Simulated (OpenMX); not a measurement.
# SiO2 (R32) in OpenMX: further runs

One crystal, SiO2, is run at these levels: PBE; tasks: band structure.

All numbers are computed with OpenMX 3.8.5; they aren't measurements. Logs are shortened: lines on timing, memory, paths and dates and some standing lists are left out, and cuts for length are marked.

**1. The crystal as given**

Symmetry: R32, No. 155, trigonal system. Conventional cell: a = 7.951 Å, b = 7.951 Å, c = 7.850 Å, α = 90.00°, β = 90.00°, γ = 120.00°. Si (site symmetry 2) has 4 O at 1.61 to 1.62 Å as nearest neighbours. O (site symmetry 2) is surrounded by 2 Si at 1.61 Å. Around O (site symmetry 2) lie 2 Si at 1.62 Å.

The cell comes from a database or a generator and needn't be the stable form of this composition.

**2. Band structure, PBE**

The input, SiO2.dat:

```
System.CurrrentDirectory             ./
System.Name                          SiO2
DATA.PATH                            ./DFT_DATA13
level.of.stdout                      1
level.of.fileout                     0
Species.Number                       2
<Definition.of.Atomic.Species
  Si  Si7.0-s1p1d1           Si_PBE13
  O   O5.0-s1p1              O_PBE13
Definition.of.Atomic.Species>

Atoms.Number                         9
Atoms.SpeciesAndCoordinates.Unit     FRAC
<Atoms.SpeciesAndCoordinates
    1  Si    0.2843290800    0.5000000000    0.7156709200   2.000  2.000
    2  Si    0.5000000000    0.7156709200    0.2843290800   2.000  2.000
    3  Si    0.7156709200    0.2843290800    0.5000000000   2.000  2.000
    4  O     0.3335183350    0.6664816650    0.0000000000   3.000  3.000
    5  O     0.6664816650    0.0000000000    0.3335183350   3.000  3.000
    6  O     0.0000000000    0.3335183350    0.6664816650   3.000  3.000
    7  O     0.6905117700    0.5000000000    0.3094882300   3.000  3.000
    8  O     0.5000000000    0.3094882300    0.6905117700   3.000  3.000
    9  O     0.3094882300    0.6905117700    0.5000000000   3.000  3.000
Atoms.SpeciesAndCoordinates>

Atoms.UnitVectors.Unit               Ang
<Atoms.UnitVectors
     3.9755720963    2.2952976200    2.6165425814
    -3.9755720963    2.2952976200    2.6165425814
     0.0000000000   -4.5905952400    2.6165425814
Atoms.UnitVectors>

scf.XcType                           GGA-PBE
scf.SpinPolarization                 off
scf.ElectronicTemperature            580.226
scf.energycutoff                     400.0
scf.maxIter                          100
scf.EigenvalueSolver                 band
scf.Kgrid                            5 5 5
scf.Mixing.Type                      rmm-diisk
scf.Init.Mixing.Weight               0.05
scf.Min.Mixing.Weight                0.001
scf.Max.Mixing.Weight                0.3
scf.Mixing.History                   25
scf.Mixing.StartPulay                8
scf.criterion                        1.0e-8
scf.stress.tensor                    on
MD.Type                              nomd
Band.dispersion                      on
Band.Nkpath                          9
<Band.kpath
    9   0.000000  0.000000  0.000000    0.441625 -0.558375  0.441625  G P
    4   0.441625 -0.558375  0.441625    0.500000 -0.500000  0.500000  P Z
   11   0.500000 -0.500000  0.500000    0.383251  0.383251  0.383251  Z Q
    9   0.383251  0.383251  0.383251    0.000000  0.000000  0.000000  Q G
    8   0.000000  0.000000  0.000000    0.500000 -0.500000  0.000000  G F
    5   0.500000 -0.500000  0.000000    0.558375 -0.441625 -0.441625  F P1
    4   0.558375 -0.441625 -0.441625    0.616749 -0.383251 -0.383251  P1 Q1
    7   0.616749 -0.383251 -0.383251    0.500000  0.000000  0.000000  Q1 L
    8   0.500000  0.000000  0.000000    0.500000 -0.500000  0.500000  L Z
Band.kpath>
```

Potentials or basis: OpenMX 2013 PBE set, Si7.0-s1p1d1, O5.0-s1p1, grid cutoff 400 Ry.

Command:

```bash
$ openmx SiO2.dat -nt 1 > SiO2.std
```

SiO2.out:

```text
Required cutoff energy (Ryd) for 3D-grids = 400.0000
      Used cutoff energy (Ryd) for 3D-grids = 409.3730, 409.3730, 409.3730
  Num. of grids of a-, b-, and c-axes = 63, 63, 63

  Num.Grid1.    63
  Num.Grid2.    63
  Num.Grid3.    63

  Cell_Volume =    966.750053084543 (Bohr^3)
  GridVol     =      0.003866273353 (Bohr^3)
  Cell vectors (bohr) of the grid cell (gtv)
    gtv_a =  0.119249871585,  0.068848945461,  0.078484897084
    gtv_b = -0.119249871585,  0.068848945461,  0.078484897084
    gtv_c =  0.000000000000, -0.137697890922,  0.078484897084
    |gtv_a| =  0.158494757750
    |gtv_b| =  0.158494757750
    |gtv_c| =  0.158494757751

***********************************************************

***********************************************************
                  SCF history at MD= 1
***********************************************************

   SCF=   1  NormRD=  1.000000000000  Uele= -28.531325072247
   SCF=   2  NormRD=  5.686913291402  Uele= -28.112485436540
   SCF=   3  NormRD=  5.670086227903  Uele= -28.101674117857
   SCF=   4  NormRD=  2.866572051873  Uele= -26.326085969924
   SCF=   5  NormRD=  1.449946902514  Uele= -25.569996727164
   SCF=   6  NormRD=  0.957668608945  Uele= -25.491390118579
   SCF=   7  NormRD=  0.686252428459  Uele= -25.596270975359
   SCF=   8  NormRD=  0.494003042219  Uele= -25.726255889625
   SCF=   9  NormRD=  0.033562352802  Uele= -26.164717683567
   SCF=  10  NormRD=  0.007916035505  Uele= -26.165865206274
   SCF=  11  NormRD=  0.001094490287  Uele= -26.176645257871
   SCF=  12  NormRD=  0.000835941403  Uele= -26.177057397052
   SCF=  13  NormRD=  0.000052572461  Uele= -26.177151389897
   SCF=  14  NormRD=  0.000005680242  Uele= -26.177117745116
   SCF=  15  NormRD=  0.000000375338  Uele= -26.177112566596
   SCF=  16  NormRD=  0.000000017147  Uele= -26.177112653863
   SCF=  17  NormRD=  0.000000002579  Uele= -26.177112652892

***********************************************************
        Total energy (Hartree) at MD = 1
***********************************************************

  Uele.        -26.177112652892

  Ukin.         76.455197368589
  UH0.       -1024.077008522493
  UH1.           0.417427264586
  Una.         -92.674400279006
  Unl.          20.934433816452
  Uxc0.        -14.032665553767
  Uxc1.        -14.032665553767
  Ucore.       936.820099879829
  Uhub.          0.000000000000
  Ucs.           0.000000000000
  Uzs.           0.000000000000
  Uzo.           0.000000000000
  Uef.           0.000000000000
  UvdW           0.000000000000
  Utot.       -110.189581579576

  Note:
[... 19 lines left out ...]
  (see also PRB 72, 045121(2005) for the energy contributions)

  Chemical potential (Hartree)      -0.156250000000

***********************************************************
           Eigenvalues (Hartree) of SCF KS-eq.
***********************************************************

   Chemical Potential (Hatree) =  -0.15625000000000
   Number of States            =  48.00000000000000
   Eigenvalues
              Up-spin           Down-spin

   kloop=0
   k1=  -0.40000 k2=  -0.40000 k3=  -0.40000

    1   -0.98803550470639  -0.98803550470639
    2   -0.98290958320392  -0.98290958320392
    3   -0.96573059865390  -0.96573059865390
    4   -0.93489485158217  -0.93489485158217
    5   -0.93213006390894  -0.93213006390894
    6   -0.93205629065549  -0.93205629065549
[... 22 lines left out ...]
   29    0.10744585071531   0.10744585071531
   30    0.10748366902378   0.10748366902378
   [... 21 higher levels ...]

   kloop=1
   k1=  -0.40000 k2=  -0.40000 k3=  -0.20000

    1   -0.99512803010630  -0.99512803010630
    2   -0.98157886979205  -0.98157886979205
    3   -0.95747279014282  -0.95747279014282
    4   -0.93623675859562  -0.93623675859562
    5   -0.93207896861762  -0.93207896861762
    6   -0.93191063002270  -0.93191063002270
[... 22 lines left out ...]
   29    0.10270972944755   0.10270972944755
   30    0.11005796443677   0.11005796443677
   [... 21 higher levels ...]

   [... 60 further k-points ...]

   kloop=62
   k1=   0.00000 k2=  -0.00000 k3=   0.00000

    1   -1.01386308798582  -1.01386308798582
    2   -0.95384471432188  -0.95384471432188
    3   -0.95384454793104  -0.95384454793104
    4   -0.93977599354713  -0.93977599354713
    5   -0.93424964488129  -0.93424964488129
    6   -0.93424961964242  -0.93424961964242
[... 22 lines left out ...]
   29    0.09072184450501   0.09072184450501
   30    0.09837141452557   0.09837141452557
   [... 21 higher levels ...]

***********************************************************
                   Mulliken populations
***********************************************************

  Total spin moment (muB)   0.000000000

                    Up spin      Down spin     Sum           Diff
      1   Si      1.386107434  1.386107434   2.772214867   0.000000000
      2   Si      1.386107424  1.386107424   2.772214848   0.000000000
      3   Si      1.386107398  1.386107398   2.772214795   0.000000000
      4    O      3.312968494  3.312968494   6.625936989   0.000000000
      5    O      3.312968509  3.312968509   6.625937018   0.000000000
      6    O      3.312968511  3.312968511   6.625937023   0.000000000
      7    O      3.300924062  3.300924062   6.601848124   0.000000000
      8    O      3.300924072  3.300924072   6.601848143   0.000000000
      9    O      3.300924096  3.300924096   6.601848192   0.000000000

 Sum of MulP: up   =    24.00000 down          =    24.00000
              total=    48.00000 ideal(neutral)=    48.00000

  Decomposed Mulliken populations

    1   Si          Up spin      Down spin     Sum           Diff
            multiple
  s           0    0.310516115  0.310516115   0.621032231   0.000000000
   sum over m      0.310516115  0.310516115   0.621032231   0.000000000
   sum over m+mul  0.310516115  0.310516115   0.621032231   0.000000000
  px          0    0.201609233  0.201609233   0.403218466   0.000000000
  py          0    0.202555397  0.202555397   0.405110795   0.000000000
  pz          0    0.209776473  0.209776473   0.419552946   0.000000000
   sum over m      0.613941103  0.613941103   1.227882206   0.000000000
   sum over m+mul  0.613941103  0.613941103   1.227882206   0.000000000
  d3z^2-r^2   0    0.095816314  0.095816314   0.191632628   0.000000000
  dx^2-y^2    0    0.089890861  0.089890861   0.179781722   0.000000000
  dxy         0    0.086155052  0.086155052   0.172310103   0.000000000
  dxz         0    0.088014502  0.088014502   0.176029004   0.000000000
  dyz         0    0.101773487  0.101773487   0.203546973   0.000000000
   sum over m      0.461650215  0.461650215   0.923300430   0.000000000
   sum over m+mul  0.461650215  0.461650215   0.923300430   0.000000000

    2   Si          Up spin      Down spin     Sum           Diff
            multiple
  s           0    0.310516135  0.310516135   0.621032269   0.000000000
   sum over m      0.310516135  0.310516135   0.621032269   0.000000000
   sum over m+mul  0.310516135  0.310516135   0.621032269   0.000000000
  px          0    0.201609207  0.201609207   0.403218414   0.000000000
  py          0    0.202555385  0.202555385   0.405110770   0.000000000
  pz          0    0.209776486  0.209776486   0.419552971   0.000000000
   sum over m      0.613941077  0.613941077   1.227882155   0.000000000
   sum over m+mul  0.613941077  0.613941077   1.227882155   0.000000000
  d3z^2-r^2   0    0.095816305  0.095816305   0.191632609   0.000000000
  dx^2-y^2    0    0.089890855  0.089890855   0.179781709   0.000000000
  dxy         0    0.086155053  0.086155053   0.172310105   0.000000000
  dxz         0    0.088014514  0.088014514   0.176029028   0.000000000
  dyz         0    0.101773486  0.101773486   0.203546973   0.000000000
   sum over m      0.461650212  0.461650212   0.923300424   0.000000000
   sum over m+mul  0.461650212  0.461650212   0.923300424   0.000000000

    3   Si          Up spin      Down spin     Sum           Diff
            multiple
  s           0    0.310516122  0.310516122   0.621032244   0.000000000
   sum over m      0.310516122  0.310516122   0.621032244   0.000000000
   sum over m+mul  0.310516122  0.310516122   0.621032244   0.000000000
  px          0    0.203028477  0.203028477   0.406056955   0.000000000
  py          0    0.201136120  0.201136120   0.402272241   0.000000000
  pz          0    0.209776465  0.209776465   0.419552930   0.000000000
   sum over m      0.613941063  0.613941063   1.227882126   0.000000000
   sum over m+mul  0.613941063  0.613941063   1.227882126   0.000000000
  d3z^2-r^2   0    0.095816310  0.095816310   0.191632619   0.000000000
  dx^2-y^2    0    0.084287166  0.084287166   0.168574332   0.000000000
  dxy         0    0.091758756  0.091758756   0.183517511   0.000000000
  dxz         0    0.108652983  0.108652983   0.217305965   0.000000000
  dyz         0    0.081134999  0.081134999   0.162269998   0.000000000
   sum over m      0.461650213  0.461650213   0.923300426   0.000000000
   sum over m+mul  0.461650213  0.461650213   0.923300426   0.000000000

    4    O          Up spin      Down spin     Sum           Diff
            multiple
  s           0    0.862198406  0.862198406   1.724396813   0.000000000
   sum over m      0.862198406  0.862198406   1.724396813   0.000000000
   sum over m+mul  0.862198406  0.862198406   1.724396813   0.000000000
  px          0    0.855885384  0.855885384   1.711770768   0.000000000
  py          0    0.823329061  0.823329061   1.646658122   0.000000000
  pz          0    0.771555643  0.771555643   1.543111286   0.000000000
   sum over m      2.450770088  2.450770088   4.901540176   0.000000000
   sum over m+mul  2.450770088  2.450770088   4.901540176   0.000000000

    5    O          Up spin      Down spin     Sum           Diff
            multiple
  s           0    0.862198447  0.862198447   1.724396894   0.000000000
   sum over m      0.862198447  0.862198447   1.724396894   0.000000000
   sum over m+mul  0.862198447  0.862198447   1.724396894   0.000000000
  px          0    0.831468132  0.831468132   1.662936264   0.000000000
  py          0    0.847746303  0.847746303   1.695492605   0.000000000
  pz          0    0.771555628  0.771555628   1.543111255   0.000000000
   sum over m      2.450770062  2.450770062   4.901540124   0.000000000
   sum over m+mul  2.450770062  2.450770062   4.901540124   0.000000000
[... 34 lines left out ...]
    9    O          Up spin      Down spin     Sum           Diff
            multiple
  s           0    0.870685461  0.870685461   1.741370922   0.000000000
   sum over m      0.870685461  0.870685461   1.741370922   0.000000000
   sum over m+mul  0.870685461  0.870685461   1.741370922   0.000000000
  px          0    0.846823163  0.846823163   1.693646325   0.000000000
  py          0    0.734398899  0.734398899   1.468797798   0.000000000
  pz          0    0.849016573  0.849016573   1.698033146   0.000000000
   sum over m      2.430238635  2.430238635   4.860477270   0.000000000
   sum over m+mul  2.430238635  2.430238635   4.860477270   0.000000000

***********************************************************
       xyz-coordinates (Ang) and forces (Hartree/Bohr)
***********************************************************

<coordinates.forces
  9
    1    Si    -0.85742  -1.48509   3.92481  -0.004557749666 -0.008339735538  0.000005931501
    2    Si    -0.85742   1.48509   3.92481  -0.004557768430  0.008339723544 -0.000005956410
    3    Si     1.71483   0.00000   3.92481   0.010818114632 -0.000000022259  0.000000024913
    4     O    -1.32372   2.29530   2.61654  -0.013332505630 -0.000000002666  0.000000003214
    5     O     2.64965  -0.00127   2.61654   0.005509536072  0.011436935411 -0.000778552493
    6     O    -1.32593  -2.29402   2.61654   0.005509513958 -0.011436902439  0.000778549276
    7     O     0.75739   1.31184   3.92481   0.009236000360  0.015510288721 -0.000000044072
    8     O     0.75739  -1.31184   3.92481   0.009235995879 -0.015510283497  0.000000044951
    9     O    -1.51479   0.00000   3.92481  -0.017861151362 -0.000000001285 -0.000000000881
coordinates.forces>

***********************************************************
       Fractional coordinates of the final structure
***********************************************************

     1     Si     0.28432908000000   0.50000000000000   0.71567092000000
     2     Si     0.50000000000000   0.71567092000000   0.28432908000000
     3     Si     0.71567092000000   0.28432908000000   0.50000000000000
     4      O     0.33351833500000   0.66648166500000   0.00000000000000
     5      O     0.66648166500000   0.00000000000000   0.33351833500000
     6      O     0.00000000000000   0.33351833500000   0.66648166500000
     7      O     0.69051177000000   0.50000000000000   0.30948823000000
     8      O     0.50000000000000   0.30948823000000   0.69051177000000
     9      O     0.30948823000000   0.69051177000000   0.50000000000000
```

Run time: 55 s. Hardware: 1 thread of Arm Neoverse V1, shared host; peak memory 0.93 GiB.

The run converged, but some of its settings lie outside the range that counts as converged, so its numbers aren't taken as properties of the crystal.

What came out:

```
Free energy             : -2998.4113 eV
Pressure                : 13.2 GPa
Largest force           : 0.928 eV/Å
Band gap on the k mesh  : 6.68 eV, indirect (least direct gap 6.78 eV)
Band gap along the path : 6.68 eV, indirect (least direct gap 6.78 eV)
Mulliken charges        : Si +1.23; O -0.63, -0.60 e
```

Caveat: Mulliken charges move with the basis; the basis of atomic orbitals isn't converged, which shifts pressures, moduli and gaps.

**3. Band structure, PBE**

Edit SiO2.dat of step 2 so:

```diff
@@ -7,4 +7,4 @@
 <Definition.of.Atomic.Species
-  Si  Si7.0-s1p1d1           Si_PBE13
-  O   O5.0-s1p1              O_PBE13
+  Si  Si7.0-s2p1d1           Si_PBE13
+  O   O6.0-s2p2              O_PBE13
 Definition.of.Atomic.Species>
```

Potentials or basis: OpenMX 2013 PBE set, Si7.0-s2p1d1, O6.0-s2p2, grid cutoff 400 Ry.

Command:

```bash
$ openmx SiO2.dat -nt 1 > SiO2.std
```

It took 1.8 min on 1 thread of Arm Neoverse V1, shared host; peak memory 1.2 GiB.

Results (log left out):

```yaml
Free_energy: -3002.3477 eV
Pressure: 8.9 GPa
Largest_force: 0.751 eV/Å
Band_gap_on_the_k_mesh: 6.29 eV, indirect (least direct gap 6.37 eV)
Band_gap_along_the_path: 6.29 eV, indirect (least direct gap 6.37 eV)
Mulliken_charges: Si +0.79; O -0.38, -0.41 e
```

Forces on the atoms (eV/Å):
```
Si  -0.332 -0.597  0.000
Si  -0.332  0.597  0.000
Si   0.751  0.000  0.000
O   -0.282  0.000  0.000
O    0.082  0.239 -0.040
O    0.082 -0.239  0.040
O    0.287  0.472  0.000
O    0.287 -0.472  0.000
O   -0.543  0.000  0.000
```

Levels at the corners of the path, in eV from the valence-band top:
| point | band 22 | band 23 | band 24 | band 25 | band 26 | band 27 |
| --- | --- | --- | --- | --- | --- | --- |
| Γ | -0.43 | -0.43 | -0.08 | 6.29 | 9.46 | 9.46 |
| P | -0.97 | -0.95 | -0.71 | 9.14 | 9.83 | 9.91 |
| Z | -1.04 | -0.89 | -0.89 | 9.53 | 9.53 | 9.90 |
| Q | -0.98 | -0.79 | -0.47 | 8.88 | 9.54 | 10.04 |
| Γ | -0.43 | -0.43 | -0.08 | 6.29 | 9.46 | 9.46 |
| F | -0.90 | -0.52 | -0.21 | 8.38 | 9.41 | 9.51 |
| P1 | -0.97 | -0.95 | -0.71 | 9.14 | 9.83 | 9.91 |
| Q1 | -0.98 | -0.79 | -0.47 | 8.88 | 9.54 | 10.04 |
| L | -0.81 | -0.37 | -0.06 | 7.70 | 8.91 | 9.28 |
| Z | -1.04 | -0.89 | -0.89 | 9.53 | 9.53 | 9.90 |

Caveat: Mulliken charges move with the basis; the basis of atomic orbitals isn't converged, which shifts pressures, moduli and gaps. PBE gaps usually lie below the measured ones, often by a third to a half.

**4. Band structure, PBE**

Edit SiO2.dat of step 3 so:

```diff
@@ -7,4 +7,4 @@
 <Definition.of.Atomic.Species
-  Si  Si7.0-s2p1d1           Si_PBE13
-  O   O6.0-s2p2              O_PBE13
+  Si  Si7.0-s2p2d1           Si_PBE13
+  O   O6.0-s2p2d1            O_PBE13
 Definition.of.Atomic.Species>
```

Potentials or basis: OpenMX 2013 PBE set, Si7.0-s2p2d1, O6.0-s2p2d1, grid cutoff 400 Ry.

Command:

```bash
$ openmx SiO2.dat -nt 1 > SiO2.std
```

It took 2.9 min on 1 thread of Arm Neoverse V1, shared host; peak memory 1.3 GiB.

It converged, with:

```yaml
Free_energy: -3005.6999 eV
Pressure: 7.5 GPa
Largest_force: 1.028 eV/Å
Band_gap_on_the_k_mesh: 6.34 eV, indirect (least direct gap 6.38 eV)
Band_gap_along_the_path: 6.34 eV, indirect (least direct gap 6.38 eV)
Mulliken_charges: Si +1.07; O -0.53, -0.54 e
```

Forces on the atoms (eV/Å):
```
Si   0.261  0.429  0.000
Si   0.261 -0.429  0.000
Si  -0.434  0.000  0.000
O   -0.854  0.000  0.000
O    0.368  0.734 -0.040
O    0.368 -0.734  0.040
O    0.524  0.884  0.000
O    0.524 -0.884  0.000
O   -1.017  0.000  0.000
```

Levels at the corners of the path, in eV from the valence-band top:
```csv
point,band 21,band 22,band 23,band 24,band 25,band 26,band 27,band 28
Γ,-0.88,-0.39,-0.39,-0.04,6.34,9.44,9.44,9.94
P,-1.04,-0.97,-0.97,-0.65,9.15,9.68,9.94,10.12
Z,-1.05,-1.05,-0.83,-0.83,9.55,9.55,9.70,10.31
Q,-1.03,-1.00,-0.79,-0.44,8.86,9.67,9.81,9.85
Γ,-0.88,-0.39,-0.39,-0.04,6.34,9.44,9.44,9.94
F,-1.05,-0.88,-0.50,-0.19,8.44,9.25,9.31,9.65
P1,-1.04,-0.97,-0.97,-0.65,9.15,9.68,9.94,10.12
Q1,-1.03,-1.00,-0.79,-0.44,8.86,9.67,9.81,9.85
L,-0.91,-0.85,-0.32,-0.06,7.87,8.54,9.31,9.88
Z,-1.05,-1.05,-0.83,-0.83,9.55,9.55,9.70,10.31
```

Caveat: Mulliken charges move with the basis; the basis of atomic orbitals isn't converged, which shifts pressures, moduli and gaps; forces of over 1 eV/Å show positions far from the minimum, so gaps and moduli don't describe the material at rest. Expect the measured gap to be larger: semilocal functionals such as PBE lack the derivative discontinuity.
